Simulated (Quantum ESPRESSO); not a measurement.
# SiC (Moissanite 3C) (F-43m) in Quantum ESPRESSO: a series of runs, part 2 of 2

Quantum ESPRESSO 7.5. Earlier steps stand in the parts before.

**3. Phonons, PBE**

File pw.in:

```
&CONTROL
  calculation = 'scf'
  prefix = 'pwscf'
  outdir = './tmp'
  pseudo_dir = './pseudo'
  tprnfor = .true.
  tstress = .true.
  disk_io = 'low'
/
&SYSTEM
  ibrav = 0
  nat = 2
  ntyp = 2
  ecutwfc = 82
  nbnd = 9
  occupations = 'smearing'
  smearing = 'fd'
  degauss = 0.00367493
/
&ELECTRONS
  conv_thr = 4d-10
  electron_maxstep = 120
  mixing_beta = 0.5
/
ATOMIC_SPECIES
Si    28.0850 Si.upf
C     12.0110 C.upf
CELL_PARAMETERS angstrom
   0.0000000000    2.1790000000    2.1790000000
   2.1790000000    0.0000000000    2.1790000000
   2.1790000000    2.1790000000    0.0000000000
ATOMIC_POSITIONS crystal
Si     0.0000000000    0.0000000000    0.0000000000
C      0.7500000000    0.7500000000    0.7500000000
K_POINTS automatic
6 6 6 1 1 1
```

File scf2.in:

```
&CONTROL
  calculation = 'scf'
  prefix = 'pwscf'
  outdir = './tmp'
  pseudo_dir = './pseudo'
  tprnfor = .true.
  tstress = .true.
  disk_io = 'low'
/
&SYSTEM
  ibrav = 0
  nat = 2
  ntyp = 2
  ecutwfc = 82
  nbnd = 9
  occupations = 'fixed'
/
&ELECTRONS
  conv_thr = 1d-13
  electron_maxstep = 120
  mixing_beta = 0.5
  startingpot = 'file'
  startingwfc = 'file'
/
ATOMIC_SPECIES
Si    28.0850 Si.upf
C     12.0110 C.upf
CELL_PARAMETERS angstrom
   0.0000000000    2.1790000000    2.1790000000
   2.1790000000    0.0000000000    2.1790000000
   2.1790000000    2.1790000000    0.0000000000
ATOMIC_POSITIONS crystal
Si     0.0000000000    0.0000000000    0.0000000000
C      0.7500000000    0.7500000000    0.7500000000
K_POINTS automatic
6 6 6 1 1 1
```

File ph.in:

```
phonons of SiC
&INPUTPH
  prefix = 'pwscf'
  outdir = './tmp'
  tr2_ph = 1d-18
  fildyn = 'dyn'
  niter_ph = 90
  alpha_mix(1) = 0.7
  epsil = .true.
/
0.0000000000 0.0000000000 0.0000000000
```

File dynmat.in:

```
&INPUT
  fildyn = 'dyn'
  asr = 'crystal'
  lperm = .true.
  filout = 'dynmat.disp'
  fileig = 'dynmat.eig'
/
```

File dynmat_lo.in:

```
&INPUT
  fildyn = 'dyn'
  asr = 'crystal'
  filout = 'dynmat_lo.disp'
  fileig = 'dynmat_lo.eig'
  q(1) = 0
  q(2) = 0
  q(3) = 1
/
```

Potentials or basis: PseudoDojo 0.4.1 SR PBE standard.

Run with:

```console
$ OMP_NUM_THREADS=1 pw.x -in pw.in > pw.out
$ OMP_NUM_THREADS=1 pw.x -in scf2.in > scf2.out
$ OMP_NUM_THREADS=1 ph.x -in ph.in > ph.out
$ OMP_NUM_THREADS=1 dynmat.x -in dynmat.in > dynmat.out
$ OMP_NUM_THREADS=1 dynmat.x -in dynmat_lo.in > dynmat_lo.out
```

pw.out:

```text
This program is part of the open-source Quantum ESPRESSO suite
     for quantum simulation of materials; please cite
[... 9 lines left out ...]
     --------------------
     sticks:   dense  smooth     PW     G-vecs:    dense   smooth      PW
     Sum         769     769    241                14067    14067    2421

     Using Slab Decomposition

     bravais-lattice index     =            0
     lattice parameter (alat)  =       5.8233  a.u.
     unit-cell volume          =     139.6363 (a.u.)^3
     number of atoms/cell      =            2
     number of atomic types    =            2
     number of electrons       =         8.00
     number of Kohn-Sham states=            9
     kinetic-energy cutoff     =      82.0000  Ry
     charge density cutoff     =     328.0000  Ry
     scf convergence threshold =      4.0E-10
     mixing beta               =       0.5000
     number of iterations used =            8  plain     mixing
     Exchange-correlation= PBE
                           (   1   4   3   4   0   0   0)

     celldm(1)=   5.823326  celldm(2)=   0.000000  celldm(3)=   0.000000
     celldm(4)=   0.000000  celldm(5)=   0.000000  celldm(6)=   0.000000

     crystal axes: (cart. coord. in units of alat)
               a(1) = (   0.000000   0.707107   0.707107 )
               a(2) = (   0.707107   0.000000   0.707107 )
               a(3) = (   0.707107   0.707107   0.000000 )

     reciprocal axes: (cart. coord. in units 2 pi/alat)
               b(1) = ( -0.707107  0.707107  0.707107 )
               b(2) = (  0.707107 -0.707107  0.707107 )
               b(3) = (  0.707107  0.707107 -0.707107 )

     PseudoPot. # 1 for Si read from file:
     Si.upf
     Pseudo is Norm-conserving + core correction, Zval =  4.0
     Generated using ONCVPSP code by D. R. Hamann
     Using radial grid of 1510 points,  6 beta functions with:
                l(1) =   0
                l(2) =   0
                l(3) =   1
                l(4) =   1
                l(5) =   2
                l(6) =   2

     PseudoPot. # 2 for C  read from file:
     C.upf
     Pseudo is Norm-conserving + core correction, Zval =  4.0
     Generated using ONCVPSP code by D. R. Hamann
     Using radial grid of 1248 points,  4 beta functions with:
                l(1) =   0
                l(2) =   0
                l(3) =   1
                l(4) =   1

     atomic species   valence    mass     pseudopotential
     Si                4.00    28.08500     Si( 1.00)
     C                 4.00    12.01100     C ( 1.00)

     24 Sym. Ops. (no inversion) found

   Cartesian axes

     site n.     atom                  positions (alat units)
         1        Si     tau(   1) = (   0.0000000   0.0000000   0.0000000  )
         2        C      tau(   2) = (   1.0606602   1.0606602   1.0606602  )

     number of k points=    28  Fermi-Dirac smearing, width (Ry)=  0.0037
                       cart. coord. in units 2pi/alat
        k(    1) = (   0.0589256   0.0589256   0.0589256), wk =   0.0185185
        k(    2) = (   0.1767767   0.1767767  -0.0589256), wk =   0.0555556
        k(    3) = (   0.2946278   0.2946278  -0.1767767), wk =   0.0555556
        k(    4) = (  -0.2946278  -0.2946278   0.4124790), wk =   0.0555556
        k(    5) = (  -0.1767767  -0.1767767   0.2946278), wk =   0.0555556
        k(    6) = (  -0.0589256  -0.0589256   0.1767767), wk =   0.0555556
[... 20 lines left out ...]
        k(   27) = (   0.2946278   0.2946278   0.2946278), wk =   0.0185185
        k(   28) = (  -0.2946278  -0.2946278   0.8838835), wk =   0.0555556

     Dense  grid:    14067 G-vectors     FFT dimensions: (  36,  36,  36)

     Initial potential from superposition of free atoms

     starting charge       7.9993, renormalised to       8.0000
     Starting wfcs are    8 randomized atomic wfcs +    1 random wfcs

     Self-consistent Calculation

     iteration #  1     ecut=    82.00 Ry     beta= 0.50
     Davidson diagonalization with overlap
     ethr =  1.00E-02,  avg # of iterations =  5.9

     total energy              =     -20.43239412 Ry
     estimated scf accuracy    <       0.43923558 Ry

     iteration #  2     ecut=    82.00 Ry     beta= 0.50
     Davidson diagonalization with overlap
     ethr =  5.49E-03,  avg # of iterations =  1.7
[... 43 lines left out ...]
     total energy              =     -20.54008867 Ry
     estimated scf accuracy    <          1.2E-09 Ry

     iteration #  9     ecut=    82.00 Ry     beta= 0.50
     Davidson diagonalization with overlap
     ethr =  1.46E-11,  avg # of iterations =  2.8

     End of self-consistent calculation

          k = 0.0589 0.0589 0.0589 (  1777 PWs)   bands (ev):

    -5.7783   8.7668   9.3993   9.3993  15.9617  16.9570  16.9822  16.9822
    23.2820

          k = 0.1768 0.1768-0.0589 (  1764 PWs)   bands (ev):

    -5.0651   6.4682   8.2637   9.2823  16.1297  17.2102  17.2691  18.3732
    21.3849
[... 63 lines left out ...]
    -2.5754   2.0075   6.9718   8.0348  15.1477  16.4777  18.1942  20.0975
    23.4231

          k =-0.6482 0.0589 0.0589 (  1744 PWs)   bands (ev):

    -1.1399   2.0585   5.8234   6.4086  11.3319  14.3183  23.0173  23.0331
    23.9873

          k =-0.5303 0.1768-0.0589 (  1744 PWs)   bands (ev):

    -2.1506   3.1774   5.5697   6.5779  13.0889  16.1762  19.7937  21.8166
    23.3920

          k =-0.4125 0.0589 0.0589 (  1747 PWs)   bands (ev):

    -3.6823   5.0301   7.0580   7.2510  13.1265  15.5994  20.1752  20.5535
    22.2487

          k = 0.1768 0.1768 0.1768 (  1760 PWs)   bands (ev):
[... 41 lines left out ...]
    -2.8912   1.7148   8.4936   8.4936  14.9895  16.8484  16.8484  19.5476
    25.3401

          k =-0.2946-0.2946 0.8839 (  1752 PWs)   bands (ev):

    -2.0257   1.4795   6.4049   7.9802  14.6450  17.2305  18.0434  20.6661
    24.1730

     the Fermi energy is    10.3612 ev

!    total energy              =     -20.54008867 Ry
     estimated scf accuracy    <          1.5E-10 Ry
     smearing contrib. (-TS)   =      -0.00000000 Ry
     internal energy E=F+TS    =     -20.54008867 Ry

     The total energy is F=E-TS. E is the sum of the following terms:
     one-electron contribution =       5.61537793 Ry
     hartree contribution      =       2.33367910 Ry
     xc contribution           =      -7.55792393 Ry
     ewald contribution        =     -20.93122177 Ry

     convergence has been achieved in   9 iterations

     Forces acting on atoms (cartesian axes, Ry/au):

     atom    1 type  1   force =     0.00000000    0.00000000    0.00000000
     atom    2 type  2   force =     0.00000000    0.00000000    0.00000000

     Total force =     0.000000     Total SCF correction =     0.000000

     Computing stress (Cartesian axis) and pressure

          total   stress  (Ry/bohr**3)                   (kbar)     P=       32.13
   0.00021843   0.00000000  -0.00000000           32.13        0.00       -0.00
   0.00000000   0.00021843  -0.00000000            0.00       32.13       -0.00
  -0.00000000  -0.00000000   0.00021843           -0.00       -0.00       32.13

=------------------------------------------------------------------------------=
   JOB DONE.
=------------------------------------------------------------------------------=
```

scf2.out:

```text
This program is part of the open-source Quantum ESPRESSO suite
     for quantum simulation of materials; please cite
[... 9 lines left out ...]
     --------------------
     sticks:   dense  smooth     PW     G-vecs:    dense   smooth      PW
     Sum         769     769    241                14067    14067    2421
[... 293 lines left out ...]
   0.00021848   0.00000000   0.00000000           32.14        0.00        0.00
   0.00000000   0.00021848   0.00000000            0.00       32.14        0.00
   0.00000000   0.00000000   0.00021848            0.00        0.00       32.14

=------------------------------------------------------------------------------=
   JOB DONE.
=------------------------------------------------------------------------------=
```

What came out:

```yaml
Free_energy: -279.4621 eV
Pressure_after_relaxing: 3.2 GPa
Electronic_dielectric_tensor_diagonal: 6.92
Born_charges_mean_of_the_diagonal: Si +2.70; C -2.70 e
Highest_phonon_frequency_at_Γ_LO-TO_splitting_left_out: 790 cm⁻¹
Static_dielectric_tensor_diagonal: 10.22
```

Phonon frequencies in cm⁻¹ (negative: imaginary):
| q point | frequencies |
| --- | --- |
| (0.000, 0.000, 0.000) | -1 -1 -1 790 790 790 |

Electronic dielectric tensor:
```
6.92 0.00 0.00
0.00 6.92 0.00
0.00 0.00 6.92
```

Born effective charge tensors (e):
atom 1, Si
```
2.70 0.00 0.00
0.00 2.70 0.00
0.00 0.00 2.70
```
atom 2, C
```
-2.70  0.00  0.00
 0.00 -2.70  0.00
 0.00  0.00 -2.70
```

Optical modes at Γ, degenerate ones joined, polar ones without the macroscopic field:
| cm⁻¹ | components | symmetry | active in | IR intensity, summed ((D/Å)²/amu) |
| --- | --- | --- | --- | --- |
| 790 | 3 | T2 | IR and Raman | 60.01 |

Zone-centre frequencies without and with the macroscopic field along z (cm⁻¹):
|  | optical modes in rising order |
| --- | --- |
| without | 790 790 790 |
| with the field | 790 790 960 |

Static dielectric tensor, electrons and zone-centre modes:
```
10.22  0.00  0.00
 0.00 10.22  0.00
 0.00  0.00 10.22
```

Caveat: the cell is more than 3 GPa from zero pressure, which shifts response properties.

**4. Against experiment**

Step 2. Against the measured high-frequency dielectric constant of SiC, 6.49 (quoted in “Infrared properties of SiC particles”, 1999, arxiv:astro-ph/9903031), the calculated 6.95 is off by +7.0 %.

Step 3. A measured high-frequency dielectric constant of SiC is 6.49 (quoted in “Infrared properties of SiC particles”, 1999, arxiv:astro-ph/9903031); the calculated 6.92 misses it by +6.7 %.
